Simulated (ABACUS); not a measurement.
# Nb3Au (Pm-3n) in ABACUS: further runs

The runs below take Nb3Au through single point, with PBE.

All numbers are computed with ABACUS 3.10.1; they aren't measurements. Logs are shortened: lines on timing, memory, paths and dates and some standing lists are left out, and cuts for length are marked.

## 1. The crystal as given

Symmetry: Pm-3n, No. 223, cubic system. Conventional cell: a = 5.215 Å, b = 5.215 Å, c = 5.215 Å, α = 90.00°, β = 90.00°, γ = 90.00°. Au (site symmetry m-3) has 12 Nb at 2.92 Å as nearest neighbours. Nb (site symmetry -4m2) has 2 Nb at 2.61 Å and 4 Au at 2.92 Å as nearest neighbours.

## 2. Single point, PBE

The input, run_abacus.py:

```python
"""ABACUS run from a structure file: ASE reads it, the script writes STRU, KPT and INPUT."""
import re
import subprocess
import spglib
from ase import Atoms
from ase.io import read
from ase.units import Bohr

atoms = read("Nb3Au.cif")
cell, frac, numbers = spglib.standardize_cell((atoms.cell[:], atoms.get_scaled_positions(), atoms.numbers), to_primitive=True, symprec=1e-4)
atoms = Atoms(numbers=numbers, cell=cell, scaled_positions=frac, pbc=True)  # the primitive cell
atoms = atoms[(-atoms.numbers).argsort(kind="stable")]  # ABACUS lists atoms element by element
pseudo = {'Au': 'Au.upf', 'Nb': 'Nb.upf'}
orbital = {'Au': 'Au_confined-atom_7au_3s2p2d1f.orb', 'Nb': 'Nb_confined-atom_7au_3s2p2d1f.orb'}
magmoms = None
kmesh = [4, 4, 4]
params = {
    'suffix': 'Nb3Au',
    'calculation': 'scf',
    'basis_type': 'lcao',
    'pseudo_dir': './',
    'orbital_dir': './',
    'symmetry': 1,
    'dft_functional': 'pbe',
    'ecutwfc': 100,
    'pseudo_rcut': 7,
    'nspin': 1,
    'nbands': 70,
    'ks_solver': 'genelpa',
    'smearing_method': 'fd',
    'smearing_sigma': 0.00367493,
    'scf_thr': 1e-07,
    'scf_nmax': 100,
    'mixing_type': 'broyden',
    'mixing_beta': 0.7,
    'cal_force': 1,
    'cal_stress': 1,
    'out_mul': 1,
}

symbols = atoms.get_chemical_symbols()
elements = list(dict.fromkeys(symbols))
lines = ["ATOMIC_SPECIES"] + [f"{e} {atoms.get_masses()[symbols.index(e)]:.4f} {pseudo[e]}" for e in elements]
if orbital:
    lines += ["", "NUMERICAL_ORBITAL"] + [orbital[e] for e in elements]
lines += ["", "LATTICE_CONSTANT", f"{1 / Bohr:.10f}", "", "LATTICE_VECTORS"]
lines += [" ".join(f"{x:.10f}" for x in v) for v in atoms.cell]
lines += ["", "ATOMIC_POSITIONS", "Direct"]
for e in elements:
    lines += ["", e, "0.0", str(symbols.count(e))]
    for i, p in enumerate(atoms.get_scaled_positions(wrap=False)):
        if symbols[i] == e:
            mag = "" if magmoms is None else " mag " + " ".join(str(x) for x in (magmoms[i] if isinstance(magmoms[i], list) else [magmoms[i]]))
            lines.append(" ".join(f"{x:.10f}" for x in p) + " 1 1 1" + mag)
open("STRU", "w").write("\n".join(lines) + "\n")
open("KPT", "w").write("K_POINTS\n0\nGamma\n%d %d %d 0 0 0\n" % tuple(kmesh))
open("INPUT", "w").write("INPUT_PARAMETERS\n" + "".join(f"{k:<20s}{v}\n" for k, v in params.items()))

done = subprocess.run(['mpirun', '-np', '4', 'abacus'])
if done.returncode:
    raise SystemExit(done.returncode)
log = open("OUT.Nb3Au/running_scf.log").read()
print("final energy (eV):", re.findall(r"FINAL_ETOT_IS (\S+)", log))
```

The input, Nb3Au.cif:

```cif
data_Nb3Au
_cell_length_a 5.21500000
_cell_length_b 5.21500000
_cell_length_c 5.21500000
_cell_angle_alpha 90.00000000
_cell_angle_beta 90.00000000
_cell_angle_gamma 90.00000000
_space_group_name_H-M_alt 'Pm-3n'
_space_group_name_Hall '-P 4n 2 3'
_space_group_IT_number 223
loop_
_space_group_symop_operation_xyz
'x,y,z'
'-x,-y,-z'
'-y+1/2,x+1/2,z+1/2'
'y+1/2,-x+1/2,-z+1/2'
'-x,-y,z'
'x,y,-z'
'y+1/2,-x+1/2,z+1/2'
'-y+1/2,x+1/2,-z+1/2'
'x,-y,-z'
'-x,y,z'
'-y+1/2,-x+1/2,-z+1/2'
'y+1/2,x+1/2,z+1/2'
'-x,y,-z'
'x,-y,z'
'y+1/2,x+1/2,-z+1/2'
'-y+1/2,-x+1/2,z+1/2'
'z,x,y'
'-z,-x,-y'
'z+1/2,-y+1/2,x+1/2'
'-z+1/2,y+1/2,-x+1/2'
'z,-x,-y'
'-z,x,y'
'z+1/2,y+1/2,-x+1/2'
'-z+1/2,-y+1/2,x+1/2'
'-z,x,-y'
'z,-x,y'
'-z+1/2,-y+1/2,-x+1/2'
'z+1/2,y+1/2,x+1/2'
'-z,-x,y'
'z,x,-y'
'-z+1/2,y+1/2,x+1/2'
'z+1/2,-y+1/2,-x+1/2'
'y,z,x'
'-y,-z,-x'
'x+1/2,z+1/2,-y+1/2'
'-x+1/2,-z+1/2,y+1/2'
'-y,z,-x'
'y,-z,x'
'-x+1/2,z+1/2,y+1/2'
'x+1/2,-z+1/2,-y+1/2'
'-y,-z,x'
'y,z,-x'
'-x+1/2,-z+1/2,-y+1/2'
'x+1/2,z+1/2,y+1/2'
'y,-z,-x'
'-y,z,x'
'x+1/2,-z+1/2,y+1/2'
'-x+1/2,z+1/2,-y+1/2'
loop_
_atom_site_label
_atom_site_type_symbol
_atom_site_symmetry_multiplicity
_atom_site_Wyckoff_symbol
_atom_site_fract_x
_atom_site_fract_y
_atom_site_fract_z
_atom_site_occupancy
Au1 Au 2 a 0.5000000000 0.5000000000 0.5000000000 1
Nb1 Nb 6 c 0.0000000000 0.5000000000 0.2500000000 1
```

Potentials or basis: PseudoDojo NC SR 0.4.1 PBE standard, DZP LCAO (the cutoffs set its grid).

The run is started by

```bash
OMP_NUM_THREADS=1 python run_abacus.py > log
```

running log:

```text
ABACUS v3.10.1

               Atomic-orbital Based Ab-initio Computation at UStc

 ------------------------------------------------------------------------------------

 READING GENERAL INFORMATION
                           global_out_dir = OUT.Nb3Au/
                           global_in_card = INPUT
                               pseudo_dir = ./
                              orbital_dir = ./
                                    DSIZE = 4
                                    GSIZE = 1

 READING UNITCELL INFORMATION
                                    ntype = 2
                  lattice constant (Bohr) = 1.88973
              lattice constant (Angstrom) = 1

 READING ATOM TYPE 1
                               atom label = Au
                      L=0, number of zeta = 3
                      L=1, number of zeta = 2
                      L=2, number of zeta = 2
                      L=3, number of zeta = 1
             number of atom for this type = 2

 READING ATOM TYPE 2
                               atom label = Nb
                      L=0, number of zeta = 3
                      L=1, number of zeta = 2
                      L=2, number of zeta = 2
                      L=3, number of zeta = 1
             number of atom for this type = 6

                        TOTAL ATOM NUMBER = 8
DIRECT COORDINATES
    atom                   x                   y                   z     mag                  vx                  vy                  vz
taud_Au1            0.5000000000        0.5000000000        0.5000000000  0.0000        0.0000000000        0.0000000000        0.0000000000
taud_Au2            0.0000000000        0.0000000000        0.0000000000  0.0000        0.0000000000        0.0000000000        0.0000000000
taud_Nb1            0.0000000000        0.5000000000        0.2500000000  0.0000        0.0000000000        0.0000000000        0.0000000000
taud_Nb2            0.0000000000        0.5000000000        0.7500000000  0.0000        0.0000000000        0.0000000000        0.0000000000
taud_Nb3            0.2500000000        0.0000000000        0.5000000000  0.0000        0.0000000000        0.0000000000        0.0000000000
taud_Nb4            0.7500000000        0.0000000000        0.5000000000  0.0000        0.0000000000        0.0000000000        0.0000000000
taud_Nb5            0.5000000000        0.2500000000        0.0000000000  0.0000        0.0000000000        0.0000000000        0.0000000000
taud_Nb6            0.5000000000        0.7500000000        0.0000000000  0.0000        0.0000000000        0.0000000000        0.0000000000

                          Volume (Bohr^3) = 957.105
                             Volume (A^3) = 141.828

 Lattice vectors: (Cartesian coordinate: in unit of a_0)
               +5.215                  +0                  +0
                   +0              +5.215                  +0
                   +0                  +0              +5.215
 Reciprocal vectors: (Cartesian coordinate: in unit of 2 pi/a_0)
            +0.191755                  -0                  +0
                   -0           +0.191755                  -0
                   +0                  -0           +0.191755
 The esolver type has been set to : ksdft_lcao

                PAO radial cut off (Bohr) = 7

 Read in pseudopotential file is Au.upf
                     pseudopotential type = NC
          exchange-correlation functional = PBE
                 nonlocal core correction = 1
                        valence electrons = 19
                                     lmax = 3
                           number of zeta = 4
                     number of projectors = 7
                           L of projector = 0
                           L of projector = 0
                           L of projector = 1
                           L of projector = 1
                           L of projector = 2
                           L of projector = 2
                           L of projector = 3
                PAO radial cut off (Bohr) = 7

 Read in pseudopotential file is Nb.upf
                     pseudopotential type = NC
          exchange-correlation functional = PBE
                 nonlocal core correction = 1
                        valence electrons = 13
                                     lmax = 2
[... 137 lines left out ...]

 SETUP PLANE WAVES FOR WAVE FUNCTIONS
     energy cutoff for wavefunc (unit:Ry) = 100
              fft grid for wave functions = [ 64, 64, 64 ]
                    number of plane waves = 18949
                         number of sticks = 861

 PARALLEL PW FOR WAVE FUNCTIONS
     PROC   COLUMNS(POT)             PW
        1            215           4737
        2            215           4737
        3            215           4737
        4            216           4738
 --------------- sum -------------------
        4            861          18949

 SET NONLOCAL PSEUDOPOTENTIAL PROJECTORS
 SET NONLOCAL PSEUDOPOTENTIAL PROJECTORS
 max number of nonlocal projetors among all species is 7

 -------------------------------------------
 SELF-CONSISTENT
 -------------------------------------------

 SETUP SEARCHING RADIUS FOR PROGRAM TO SEARCH ADJACENT ATOMS
                  longest orb rcut (Bohr) = 7
   longest nonlocal projector rcut (Bohr) = 1.62
                     search radius (Bohr) = 17.2
              searching radius is (Bohr)) = 17.2
         searching radius unit is (Bohr)) = 1.89
                         PeriodicBoundary = 1
                        Radius(unit:lat0) = 9.12
                                   glayer = [ 3, 3, 3 ]
                             glayer_minus = [ 2, 2, 2 ]

Find the coordinate range of the input atom(unit:lat0).
                                  min_tau = [ -10.4, -10.4, -10.4 ]
                                  max_tau = [ 14.3, 14.3, 14.3 ]
                                BoxNumber = [ 5, 5, 5 ]

 SETUP EXTENDED REAL SPACE GRID FOR GRID INTEGRATION
                          real space grid = [ 64, 64, 64 ]
                 big cell numbers in grid = [ 16, 16, 16 ]
             meshcell numbers in big cell = [ 4, 4, 4 ]
                        extended fft grid = [ 12, 12, 12 ]
                dimension of extened grid = [ 41, 41, 41 ]
                            UnitCellTotal = 27
              Atom number in sub-FFT-grid = 8
    Local orbitals number in sub-FFT-grid = 208
                                ParaV.nnr = 146692
                                 init_chg = atomic

 LCAO ALGORITHM --------------- ION=   1  ELEC=   1--------------------------------

 Density error is 0.0937952484492
----------------------------------------------------------
     Energy           Rydberg                 eV
----------------------------------------------------------
 E_KohnSham     -1339.7524557594     -18228.2673078202
 E_Harris       -1367.8739286978     -18610.8795759360
 E_Fermi        1.4657008011         19.9418824587
----------------------------------------------------------
[... 91 lines left out ...]
 Density error is 2.92917924325e-08
----------------------------------------------------------
     Energy           Rydberg                 eV
----------------------------------------------------------
 E_KohnSham     -1340.2634615767     -18235.2198986468
 E_KS(sigma->0) -1340.2608377470     -18235.1841996125
 E_Harris       -1340.2634500044     -18235.2197411986
 E_band         -62.6973618991       -853.0413713959
 E_one_elec     -289.9070168852      -3944.3873198210
 E_Hartree      210.2036666152       2859.9676064589
 E_xc           -260.8355945244      -3548.8503267490
 E_Ewald        -999.7192691229      -13601.8784604672
 E_entropy(-TS) -0.0052476594        -0.0713980685
 E_descf        0.0000000000         0.0000000000
 E_exx          0.0000000000         0.0000000000
 E_Fermi        1.4102579522         19.1875437991
----------------------------------------------------------

 charge density convergence is achieved
 final etot is -18235.219899 eV
 EFERMI = 19.187543799 eV

 STATE ENERGY(eV) AND OCCUPATIONS    NSPIN == 1
 1/10 kpoint (Cartesian) = 0.0000 0.0000 0.0000 (4056 pws)
       1       -87.6279      0.0312500
       2       -87.6279      0.0312500
       3       -38.9047      0.0312500
       4       -38.9047      0.0312500
       5       -38.9047      0.0312500
       6       -38.9042      0.0312500
[... 422 lines left out ...]
      69        21.9334    1.32318e-25
      70        22.1368    2.26475e-27

[... levels at 4 further k points ...]

 correction force for each atom along direction 1 is 2.51153e-14
 correction force for each atom along direction 2 is 2.40710e-14
 correction force for each atom along direction 3 is 2.71862e-14
------------------------------------------------------------------------------------------
 TOTAL-FORCE (eV/Angstrom)
------------------------------------------------------------------------------------------
                       Au1         0.0000000000         0.0000000000         0.0000000000
                       Au2         0.0000000000         0.0000000000         0.0000000000
                       Nb1         0.0000000000         0.0000000000         0.0000000000
                       Nb2         0.0000000000         0.0000000000         0.0000000000
                       Nb3         0.0000000000         0.0000000000         0.0000000000
                       Nb4         0.0000000000         0.0000000000         0.0000000000
                       Nb5         0.0000000000         0.0000000000         0.0000000000
                       Nb6         0.0000000000         0.0000000000         0.0000000000
------------------------------------------------------------------------------------------

----------------------------------------------------------------
 TOTAL-STRESS (KBAR)
----------------------------------------------------------------
        20.3868713492        -0.0000000000        -0.0000000000
         0.0000000000        20.3868713492         0.0000000000
         0.0000000000        -0.0000000000        20.3868713492
----------------------------------------------------------------
 TOTAL-PRESSURE: 20.386871 KBAR

 --------------------------------------------
 !FINAL_ETOT_IS -18235.2198986467774375 eV
 --------------------------------------------
```

Run time: 11 s. Hardware: 4 MPI ranks of Intel Xeon 6975P-C (Granite Rapids), shared host; peak memory 0.6 GiB.

What came out:

| Item | Value |
| --- | --- |
| Free energy | -18235.2199 eV |
| Pressure | 2.0 GPa |
| Band gap on the k mesh | none (metal or under the smearing width) |
| Mulliken charges | Au -0.20; Nb +0.06, +0.14, +0.01 e |

Levels at points of the mesh, in eV from the Fermi level:
```
           k point  band 56  band 57  band 58  band 59  band 60  band 61
(0.00, 0.00, 0.00)    -1.17    -1.17     0.03     0.03     0.18     0.18
(0.50, 0.00, 0.00)    -0.57    -0.48    -0.48    -0.34    -0.34     0.22
(0.50, 0.50, 0.00)    -0.61    -0.09    -0.09     0.75     0.75     0.98
(0.50, 0.50, 0.50)    -1.20     0.59     0.59     0.59     0.59     0.59
```

Caveat: the atomic orbitals were generated for these runs and aren't a published set; Mulliken charges move with the basis; the basis of atomic orbitals isn't converged, which shifts pressures, moduli and gaps. Spin-orbit coupling is left out, which matters for the levels of Au.

## 3. Single point, PBE (cell strained by +0.03 along c)

run_abacus.py is that of step 2.

The input, Nb3Au.cif:

```cif
data_Nb3Au
_cell_length_a 5.21500000
_cell_length_b 5.21500000
_cell_length_c 5.37145000
_cell_angle_alpha 90.00000000
_cell_angle_beta 90.00000000
_cell_angle_gamma 90.00000000
_space_group_name_H-M_alt 'P4_2/mmc'
_space_group_name_Hall '-P 4c 2'
_space_group_IT_number 131
loop_
_space_group_symop_operation_xyz
'x,y,z'
'-x,-y,-z'
'-y,x,z+1/2'
'y,-x,-z+1/2'
'-x,-y,z'
'x,y,-z'
'y,-x,z+1/2'
'-y,x,-z+1/2'
'x,-y,-z'
'-x,y,z'
'-y,-x,-z+1/2'
'y,x,z+1/2'
'-x,y,-z'
'x,-y,z'
'y,x,-z+1/2'
'-y,-x,z+1/2'
loop_
_atom_site_label
_atom_site_type_symbol
_atom_site_symmetry_multiplicity
_atom_site_Wyckoff_symbol
_atom_site_fract_x
_atom_site_fract_y
_atom_site_fract_z
_atom_site_occupancy
Au1 Au 2 c 0.5000000000 0.0000000000 0.5000000000 1
Nb1 Nb 2 e 0.0000000000 0.0000000000 0.2500000000 1
Nb2 Nb 4 k 0.5000000000 0.7500000000 0.0000000000 1
```

Potentials or basis: PseudoDojo NC SR 0.4.1 PBE standard, DZP LCAO (the cutoffs set its grid).

The run is started by

```bash
OMP_NUM_THREADS=1 python run_abacus.py > log
```

Run time: 15 s. Hardware: 4 MPI ranks of Intel Xeon 6975P-C (Granite Rapids), shared host; peak memory 0.68 GiB.

It converged, with:

```yaml
Free_energy: -18235.1344 eV
Pressure: -3.1 GPa
Largest_force: 0.141 eV/Å
Band_gap_on_the_k_mesh: none (metal or under the smearing width)
Mulliken_charges: Au -0.20, -0.18; Nb +0.07, +0.03, +0.09 e
```

Forces in eV/Å, atoms in the order of the input:
```
Au   0.000  0.000  0.000
Au   0.000  0.000  0.000
Nb   0.000  0.000  0.000
Nb   0.000  0.000  0.000
Nb   0.000  0.141  0.000
Nb   0.000 -0.141  0.000
Nb  -0.141  0.000  0.000
Nb   0.141  0.000  0.000
```

Stress tensor (GPa, compression positive):
```
-0.64  0.00  0.00
 0.00 -0.64  0.00
 0.00  0.00 -8.00
```

Levels at points of the mesh, in eV from the Fermi level:
```tsv
k point	band 56	band 57	band 58	band 59	band 60	band 61
(0.00, 0.00, 0.00)	-1.08	-1.08	0.02	0.03	0.14	0.14
(0.50, 0.00, 0.00)	-0.47	-0.46	-0.42	-0.36	-0.25	0.22
(0.50, 0.50, 0.00)	-0.62	-0.03	-0.03	0.73	0.73	0.90
(0.00, 0.00, 0.50)	-0.51	-0.49	-0.49	-0.35	-0.35	0.07
(0.50, 0.00, 0.50)	-0.60	-0.10	-0.04	0.64	0.70	0.97
(0.50, 0.50, 0.50)	-1.12	0.49	0.49	0.52	0.52	0.62
```

Caveat: the atomic orbitals were generated for these runs and aren't a published set; Mulliken charges move with the basis; the basis of atomic orbitals isn't converged, which shifts pressures, moduli and gaps. The run has no spin-orbit coupling, so splittings on Au are missing.

(Continued in part 2 of 2.)
